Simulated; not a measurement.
# YN: the effect of functional

YN:

```xyz
2
Lattice="0.0000 2.4221 2.4221 2.4221 0.0000 2.4221 2.4221 2.4221 0.0000" Properties=species:S:1:pos:R:3 pbc="T T T"
Y     0.0000    0.0000    0.0000
N     2.4221    2.4221    2.4221
```

The cell isn't the ideal one: volume scaled by 0.98.

Alike in all runs:

- Program: an electronic-structure code
- Task: single point
- Potentials or basis: all-electron LAPW, scalar-relativistic
- Basis error allowed: 0.001 eV/atom
- k mesh: 9 × 9 × 9
- Occupations: fermi-dirac, width 0.05 eV
- Spin: no spin polarisation

```csv
functional,cutoff,gap on the mesh (eV),pressure (GPa)
LDA,248 eV (chosen from the basis error),0.11,-2.6
PBEsol,249 eV (chosen from the basis error),?,?
r2SCAN,249 eV (chosen from the basis error),0.59,5.8
```

Problem. What does the run with functional PBEsol give?

Solution. gap on the mesh 0.12 eV; pressure 1.3 GPa.

Caveats: an odd mesh through Γ misses points on the zone boundary, where band edges often lie.

Runs at the PBE level aren't shown here.

Wall times with 2 atoms in the input: LDA single point, 7.4 s; PBEsol single point, 7.9 s; r2SCAN single point, 9.9 s. They ran on one thread of AMD EPYC 7R43 (Zen 3). The times give a sense of scale, and aren't a controlled comparison. The hosts were shared with other jobs. The program was a development build.
